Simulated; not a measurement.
**Time and memory for LaGa6**

```yaml
crystal:
  lattice:
    - [6.0605553411, 0.0, 0.0]
    - [0.0, 6.0605553411, 0.0]
    - [0.0, 0.0, 7.6973313809]
  atoms:
    - { symbol: La, position: [0.0, 0.5, 0.0] }
    - { symbol: La, position: [0.5, 0.0, 0.0] }
    - { symbol: Ga, position: [0.5, 0.5, 0.16088011] }
    - { symbol: Ga, position: [0.0, 0.0, 0.83911989] }
    - { symbol: Ga, position: [0.5, 0.5, 0.83911989] }
    - { symbol: Ga, position: [0.0, 0.0, 0.16088011] }
    - { symbol: Ga, position: [0.2175184, 0.7175184, 0.34411485] }
    - { symbol: Ga, position: [0.7824816, 0.2824816, 0.34411485] }
    - { symbol: Ga, position: [0.7175184, 0.2175184, 0.65588515] }
    - { symbol: Ga, position: [0.2824816, 0.7824816, 0.65588515] }
    - { symbol: Ga, position: [0.2175184, 0.2824816, 0.65588515] }
    - { symbol: Ga, position: [0.7824816, 0.7175184, 0.65588515] }
    - { symbol: Ga, position: [0.7175184, 0.7824816, 0.34411485] }
    - { symbol: Ga, position: [0.2824816, 0.2175184, 0.34411485] }
kpoints:
  mp_grid: { grid: [6, 6, 5] }
scf:
  occupations: { method: fermi_dirac, width: 0.05 }
hamiltonian:
  xc: r2scan
  pseudopotentials: { kind: paw }
output:
  forces: true
  stress: true
  populations: true
  efg:
    quadrupole_moments_barn: { La: 0.206, Ga: 0.107 }
    contact_densities: true
```

```sh
dft run input.yaml --threads 1 --pin off --max-ram 2560MiB --backend cpu --events-out ev --progress --plain --runs-dir out
```

It runs on 1 thread of AMD EPYC 9R45 (Zen 5) (x86_64; 16 cores open to the job, memory cap 2.5 GiB, no GPU), a shared host with a load of 0.2 a core.

(1) Estimate the wall time and the peak memory.

Answers

(1) About 52 s of wall time (52 s of CPU time) and 1.6 GiB. The run holds 178 valence electrons in 107 bands, about 7133 plane waves a k-point and 30 irreducible k-points, and took 10 SCF iterations. Times on a shared host vary by tens of per cent.
